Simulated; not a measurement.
The system is TiAl3.

```
Ti Al
1.0
     3.95567    0.00000    0.00000
     0.00000    3.95567    0.00000
     0.00000    0.00000    3.95567
Ti Al
1 3
Direct
  0.00000 0.00000 0.00000
  0.00000 0.50000 0.50000
  0.50000 0.00000 0.50000
  0.50000 0.50000 0.00000
```

The cell comes from a database or a generator and needn't be the stable form of this composition.

Base run:

- Program: an electronic-structure code
- Functional: r2SCAN
- Potentials or basis: all-electron LAPW, scalar-relativistic
- Cutoff: 182 eV
- Density cutoff: 727 eV
- Basis error allowed: 0.002 eV/atom
- k mesh: 7 × 7 × 7
- Occupations: fermi-dirac, width 0.05 eV
- Spin: no spin polarisation

Its results: pressure 0.1 GPa.

**Question.** The run is repeated on the same cell with these changes: functional from r2SCAN to LDA. What comes out?

**Answer.** Pressure -3.8 GPa.

Not every run made on this cell is shown here.

Wall-clock times with 4 atoms in the input: LDA band structure, 5.9 s; r2SCAN band structure, 7.9 s. They ran on 2 threads of Arm Neoverse V2. The times give a sense of scale, and aren't a controlled comparison. The hosts were shared with other jobs. The program was a development build.
